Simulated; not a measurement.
How settings move the G0W0 gap of TlI (Pm-3m)

TlI (started from an entry of an open crystallographic database), relaxed with r2SCAN+rVV10; one-shot G0W0 without spin-orbit coupling. (Simulation; spin polarisation is off.)

```
Tl I
1.0
     4.18642    0.00000    0.00000
     0.00000    4.18642    0.00000
     0.00000    0.00000    4.18642
Tl I
1 1
Direct
  0.00000 0.00000 0.00000
  0.50000 0.50000 0.50000
```

Gaps are read over the mesh points alone. G0W0 values are finite-basis, finite-mesh values.

| start | potentials | frequency model | mesh | empty bands | screening cutoff (eV) | Kohn-Sham gap (eV) | G0W0 gap (eV) | rough cost |
| --- | --- | --- | --- | --- | --- | --- | --- | --- |
| r2SCAN | PAW | contour deformation | 4×4×4 | 275 | 140 | 1.97 | 2.74 | 2.1 core-minutes |
| r2SCAN | PAW | contour deformation | 4×4×4 | 507 | 210 | 1.97 | 2.82 | 9 core-minutes |
| HSE06 | PAW | contour deformation | 4×4×4 | 275 | 140 | 2.21 | 2.81 | 5 core-minutes |
| LDA | PAW | contour deformation | 4×4×4 | 275 | 140 | 1.52 | 2.44 | 110 core-seconds |
| PBE | PAW | contour deformation | 4×4×4 | 275 | 140 | 1.65 | 2.50 | 110 core-seconds |
| r2SCAN | PAW | Godby-Needs pole | 4×4×4 | 275 | 140 | 1.97 | 2.69 | 2.7 core-minutes |
| r2SCAN | PAW | contour deformation | 4×4×4 | 119 | 80 | 1.97 | 2.56 | 30 core-seconds |
| r2SCAN | norm-conserving | contour deformation | 4×4×4 | 275 | 140 | 1.98 | 2.70 | 4 core-minutes |

Over the mesh points the r2SCAN gap of 1.97 eV becomes a quasiparticle gap of 2.82 eV (X to R), a change of +0.85 eV. Renormalisation factors Z lie between 0.71 and 0.81.

Raising bands and cutoff together moves the gap by +0.18 eV (80 to 140 eV), then +0.08 eV (140 to 210 eV); the last step is still large, so the basis limit isn't reached. Starting from HSE06 (2.21 eV against r2SCAN's 1.97 eV) gives 2.81 eV, +0.07 eV from G0W0@r2SCAN at the same screening cutoff. Starting from LDA (1.52 eV against r2SCAN's 1.97 eV) gives 2.44 eV, -0.30 eV from G0W0@r2SCAN at the same screening cutoff. Starting from PBE (1.65 eV against r2SCAN's 1.97 eV) gives 2.50 eV, -0.24 eV from G0W0@r2SCAN at the same screening cutoff. The Godby-Needs plasmon pole differs from contour deformation by -0.05 eV. Norm-conserving potentials (wave cutoff 1230 eV against 500 eV) shift the quasiparticle gap by -0.04 eV and the r2SCAN gap by +0.01 eV. r2SCAN runs take a wave cutoff of 500 eV.

With a shallow d shell on the cation, G0W0 converges slowly in bands and cutoff, so these values are in doubt.

Hardware used for the timed runs behind this: 2 threads of Arm Neoverse V2. The hosts were shared with other jobs. The program was a development build.
